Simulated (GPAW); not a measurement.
# Sr (Im-3m) in GPAW: equation of state

Aim: energy against volume of Sr in PBE, for its equilibrium volume and stiffness.

Everything below comes from runs of GPAW 26.7.0. Logs are shortened: lines on timing, memory, paths and dates and some standing lists are left out, and cuts for length are marked. The log counts tension as positive stress, the text compression.

## (1) The crystal as given

It takes space group Im-3m (No. 229, cubic). Conventional cell: a = 4.870 Å, b = 4.870 Å, c = 4.870 Å, α = 90.00°, β = 90.00°, γ = 90.00°. Sr (site symmetry m-3m) is surrounded by 8 Sr at 4.22 Å.

This isn't the form of Sr at room conditions, which is fcc.

## (2) Equation of state, PBE

run.py

```python
from ase.eos import EquationOfState
from ase.io import Trajectory, read
from ase.units import GPa
from gpaw import GPAW, PW

atoms = read('POSCAR')

traj = Trajectory('eos.traj', 'w')
volumes, energies = [], []
for x in [0.94, 0.96, 0.98, 1.0, 1.02, 1.04, 1.06]:
    a = atoms.copy()
    a.set_cell(atoms.cell * x**(1 / 3), scale_atoms=True)
    calc = GPAW(mode=PW(600),
                xc='PBE',
                kpts={'size': (8, 8, 8), 'gamma': True},
                occupations={'name': 'fermi-dirac', 'width': 0.05},
                nbands=12,
                convergence={'density': 1e-05, 'energy': 1e-05},
                maxiter=150,
                txt=f'eos-{x:.2f}.txt')
    a.calc = calc
    energies.append(a.get_potential_energy(force_consistent=True))
    volumes.append(a.get_volume())
    p = -a.get_stress()[:3].mean() / GPa
    calc.write(f'eos-{x:.2f}.gpw')
    traj.write(a)
    print(f'{x:.2f} {volumes[-1]:10.4f} A^3 {energies[-1]:14.6f} eV {p:9.3f} GPa', flush=True)

v0, e0, B = EquationOfState(volumes, energies, eos='birchmurnaghan').fit()
print(f'V0 = {v0:.4f} A^3, E0 = {e0:.6f} eV, B0 = {B / GPa:.2f} GPa')
```

POSCAR

```
Sr
1.0
   -2.4350000000      2.4350000000      2.4350000000
    2.4350000000     -2.4350000000      2.4350000000
    2.4350000000      2.4350000000     -2.4350000000
Sr
1
Direct
    0.0000000000      0.0000000000      0.0000000000
```

Potentials or basis: GPAW PAW data sets (gpaw-data 1.2.1), pw.

Started as:

```bash
$ OMP_NUM_THREADS=1 python run.py
```

What it wrote:

```text
__  _  _
 | _ |_)|_||  |
 |__||  | ||/\| - 26.7.0

Input parameters:
  mode=PW(ecut=600.0),
  convergence={'density': 1e-05, 'energy': 1e-05},
  kpts=MonkhorstPack(size=(8, 8, 8), gamma=True),
  maxiter=150,
  nbands=12,
  occupations=Occupations(name='fermi-dirac', width=0.05),
  xc=XC(name='PBE')

Diagonalizing LCAO Hamiltonian
Converting LCAO to pw mode

       Sr

Atoms  # Å, Bohr magnetons
|   | symbol |        x |        y |        z |    initial magnetic moments |
|---|--------|----------|----------|----------|-----------------------------|
| 0 |     Sr | 0.000000 | 0.000000 | 0.000000 | ( 0.0000,  0.0000,  0.0000) |

Unit cell  # Å
| periodic |         x |         y |         z |  lengths |     angles |
|----------|-----------|-----------|-----------|----------|------------|
|      yes | -2.402091 |  2.402091 |  2.402091 | 4.160543 | 109.471221 |
|      yes |  2.402091 | -2.402091 |  2.402091 | 4.160543 | 109.471221 |
|      yes |  2.402091 |  2.402091 | -2.402091 | 4.160543 | 109.471221 |

Number of symmetries: 48
Symmetry operations  # r_c * U_cc + t_c -> r_c
|    | kind |            matrix            |
|----|------|------------------------------|
|  0 |  σ   |  1, 1, 1,  0, 0,-1,  0,-1, 0 |
|  1 |  C4  |  1, 1, 1,  0, 0,-1, -1, 0, 0 |
|  2 |  C2  |  1, 1, 1,  0,-1, 0,  0, 0,-1 |
|  3 |  S6  |  1, 1, 1,  0,-1, 0, -1, 0, 0 |
|  4 |  S6  |  1, 1, 1, -1, 0, 0,  0, 0,-1 |
|  5 |  C4  |  1, 1, 1, -1, 0, 0,  0,-1, 0 |
|  6 |  E   |  1, 0, 0,  0, 1, 0,  0, 0, 1 |
|  7 |  σ   |  1, 0, 0,  0, 1, 0, -1,-1,-1 |
|  8 |  σ   |  1, 0, 0,  0, 0, 1,  0, 1, 0 |
|  9 |  C3  |  1, 0, 0,  0, 0, 1, -1,-1,-1 |
| 10 |  C3  |  1, 0, 0, -1,-1,-1,  0, 1, 0 |
| 11 |  σ   |  1, 0, 0, -1,-1,-1,  0, 0, 1 |
| 12 |  σ   |  0, 1, 0,  1, 0, 0,  0, 0, 1 |
| 13 |  C2  |  0, 1, 0,  1, 0, 0, -1,-1,-1 |
| 14 |  C3  |  0, 1, 0,  0, 0, 1,  1, 0, 0 |
| 15 |  S4  |  0, 1, 0,  0, 0, 1, -1,-1,-1 |
| 16 |  S4  |  0, 1, 0, -1,-1,-1,  1, 0, 0 |
| 17 |  C3  |  0, 1, 0, -1,-1,-1,  0, 0, 1 |
| 18 |  C3  |  0, 0, 1,  1, 0, 0,  0, 1, 0 |
| 19 |  S4  |  0, 0, 1,  1, 0, 0, -1,-1,-1 |
| 20 |  σ   |  0, 0, 1,  0, 1, 0,  1, 0, 0 |
| 21 |  C3  |  0, 0, 1,  0, 1, 0, -1,-1,-1 |
| 22 |  C2  |  0, 0, 1, -1,-1,-1,  1, 0, 0 |
| 23 |  S4  |  0, 0, 1, -1,-1,-1,  0, 1, 0 |
| 24 |  C4  |  0, 0,-1,  1, 1, 1,  0,-1, 0 |
| 25 |  σ   |  0, 0,-1,  1, 1, 1, -1, 0, 0 |
| 26 |  S6  |  0, 0,-1,  0,-1, 0,  1, 1, 1 |
| 27 |  C2  |  0, 0,-1,  0,-1, 0, -1, 0, 0 |
| 28 |  C4  |  0, 0,-1, -1, 0, 0,  1, 1, 1 |
| 29 |  S6  |  0, 0,-1, -1, 0, 0,  0,-1, 0 |
| 30 |  S6  |  0,-1, 0,  1, 1, 1,  0, 0,-1 |
| 31 |  C4  |  0,-1, 0,  1, 1, 1, -1, 0, 0 |
| 32 |  C4  |  0,-1, 0,  0, 0,-1,  1, 1, 1 |
| 33 |  S6  |  0,-1, 0,  0, 0,-1, -1, 0, 0 |
| 34 |  σ   |  0,-1, 0, -1, 0, 0,  1, 1, 1 |
| 35 |  C2  |  0,-1, 0, -1, 0, 0,  0, 0,-1 |
| 36 |  C2  | -1, 0, 0,  1, 1, 1,  0, 0,-1 |
| 37 |  S6  | -1, 0, 0,  1, 1, 1,  0,-1, 0 |
| 38 |  S6  | -1, 0, 0,  0, 0,-1,  1, 1, 1 |
| 39 |  C2  | -1, 0, 0,  0, 0,-1,  0,-1, 0 |
| 40 |  C2  | -1, 0, 0,  0,-1, 0,  1, 1, 1 |
| 41 |  i   | -1, 0, 0,  0,-1, 0,  0, 0,-1 |
| 42 |  S4  | -1,-1,-1,  1, 0, 0,  0, 1, 0 |
| 43 |  C3  | -1,-1,-1,  1, 0, 0,  0, 0, 1 |
| 44 |  C3  | -1,-1,-1,  0, 1, 0,  1, 0, 0 |
| 45 |  σ   | -1,-1,-1,  0, 1, 0,  0, 0, 1 |
| 46 |  S4  | -1,-1,-1,  0, 0, 1,  1, 0, 0 |
| 47 |  C2  | -1,-1,-1,  0, 0, 1,  0, 1, 0 |

BZ-sampling:
  Number of BZ points: 512
  Number of IBZ points: 29

  Monkhorst-Pack size: [8, 8, 8]
  Monkhorst-Pack shift: [0.0625, 0.0625, 0.0625]

K-points  # in reciprocal-cell coordinates
|     |                                coordinates |     weight |
|-----|--------------------------------------------|------------|
|   0 | (  0.00000000,   0.00000000,   0.00000000) | 0.00195312 |
|   1 | (  0.12500000,   0.00000000,   0.00000000) | 0.02343750 |
|   2 | (  0.12500000,   0.12500000,  -0.12500000) | 0.01171875 |
|   3 | (  0.25000000,   0.00000000,  -0.12500000) | 0.04687500 |
|   4 | (  0.25000000,   0.00000000,   0.00000000) | 0.02343750 |
|   5 | (  0.25000000,   0.12500000,  -0.12500000) | 0.04687500 |
|   6 | (  0.25000000,   0.25000000,  -0.25000000) | 0.01171875 |
|   7 | (  0.25000000,   0.25000000,   0.25000000) | 0.00390625 |
|   8 | (  0.37500000,  -0.12500000,  -0.12500000) | 0.01562500 |
|   9 | (  0.37500000,   0.00000000,  -0.12500000) | 0.09375000 |
| ... |                                            |            |
|  28 | (  0.50000000,   0.50000000,   0.50000000) | 0.00195312 |

Plane wave coefficients: 1878
Cutoff: 600.0 eV

Spin-components: 1 (collinear spins)
Bands:           12
Projectors:      5
Spin-degeneracy: 2
Datatype:        complex128

Density:
  Valence electrons: 10.0
  Components: 1
  Grid points: [24 24 24]
  Charge: 0.0  # |e|

Potential:
  Grid points: [24 24 24]

species:
  Sr:
    name:    Strontium
    Z:       38.0
    valence: 10
    core:    28
    charge:  0.0  # [|e|]
    compensation charges:
      type: gauss
      rc: 0.40  # [Å]
      lmax: 2
    cutoffs:
      filter: 2.39  # [Å]
      core: 1.85  # [Å]
    projectors
    | kind |    occ | energy [eV] | rcut [Å] |
    |------|--------|-------------|----------|
    |   4s |  2.000 |     -40.883 |    1.291 |
    |   5s |  2.000 |      -3.525 |    1.291 |
    |   4p |  6.000 |     -22.826 |    1.291 |
    |    p |        |       4.386 |    1.291 |
    |    d |        |       0.000 |    1.254 |

    Using partial waves for Sr as LCAO basis

Reference energy: -86496.770008  # eV

eigensolver:
  PPCG
  Converge bands: occupied
  niter=2

density mixing:
  MSR1-Mixer
  Pratt-step length: 0.05
  Maximum mixing coefficient: 0.75
  Old densities: 10
  SVD Regularization: 0.005
  Good broyden scale: 1.0
  Trust region scale: 1.0
  Backstep threshold: 4.0
  History deletion threshold: 6.0
  Fourier metric: weight=20.0, sigma=0.015

occupation numbers:
  Fermi-Dirac:
    width: 0.0500  # eV

poisson solver:
  ecut: 4800.0  # eV

xc functional:
[... 9 lines left out ...]
|iter     | |      energy | eigst |  dens |
|---------|-|-------------|-------|-------|
|iter:   1| |   -1.622972 | +0.17 |       |
|iter:   2| |   -1.711085 | -1.32 | -1.52 |
|iter:   3| |   -1.680611 | -2.45 | -1.57 |
|iter:   4| |   -1.675809 | -3.11 | -1.81 |
|iter:   5| |   -1.677388 | -3.40 | -1.99 |
|iter:   6| |   -1.677413 | -5.53 | -2.92 |
|iter:   7| |   -1.677416c| -6.25 | -3.27 |
|iter:   8| |   -1.677416c| -7.53c| -4.67 |
|iter:   9| |   -1.677416c| -8.17c| -5.10c|

Converged in 9 steps
Energy contributions relative to reference atoms: (reference = -86496.770008)

Energy contributions:
  Kinetic:          -1.320491
  Coulomb:           2.798437
  Zero:             -0.108918
  External:          0.000000
  Xc:               -3.042194
  Entropy:          -0.008501
  Spinorbit:         0.000000
  ----------------------------
  Free energy:      -1.681666
  Extrapolated:     -1.677416

dipole moment: (-9.446414, -9.446414, -9.446414)  # |e|*Ang

Fermi level: 3.508
Eigenvalues  # (at kpt = [0.000, 0.000, 0.000])
| band index |      eig [eV] | occ [0-2] |
|------------|---------------|-----------|
|          0 |       -33.079 |     2.000 |
|          1 |       -14.982 |     2.000 |
|          2 |       -14.982 |     2.000 |
|          3 |       -14.982 |     2.000 |
|          4 |        -0.121 |     2.000 |
|          5 |         5.901 |     0.000 |
|          6 |         5.901 |     0.000 |
|          7 |         5.901 |     0.000 |
|          8 |         7.209 |     0.000 |
|          9 |         7.209 |     0.000 |
|         10 |        11.448 |     0.000 |
|         11 |        11.448 |     0.000 |

No gap
No difference between direct/indirect transitions

Stress tensor  # eV/Ang^3
|         x |         y |         z |
|-----------|-----------|-----------|
|  0.001528 | -0.000000 |  0.000000 |
| -0.000000 |  0.001528 | -0.000000 |
|  0.000000 | -0.000000 |  0.001528 |

# Writing to eos-0.96.gpw (mode='')
```

It took 77 s on 1 thread of AMD EPYC 7R43 (Zen 3), shared host; peak memory 0.24 GiB.

What came out:

| Item | Value |
| --- | --- |
| Equilibrium volume | 54.38 Å³/atom (rough: see the caveat) |
| Bulk modulus | 11.8 GPa (rough) |

Energy against volume, from the lowest point:
| volume (Å³/atom) | energy (meV/atom) |
| --- | --- |
| 54.286 | 0.00 |
| 55.441 | 0.74 |
| 56.596 | 3.12 |
| 57.751 | 6.95 |
| 58.906 | 12.10 |
| 60.061 | 18.49 |
| 61.216 | 25.88 |

Caveat: the minimum lies near or beyond the end of the volumes run; the cell was measured hot, at 901 K.
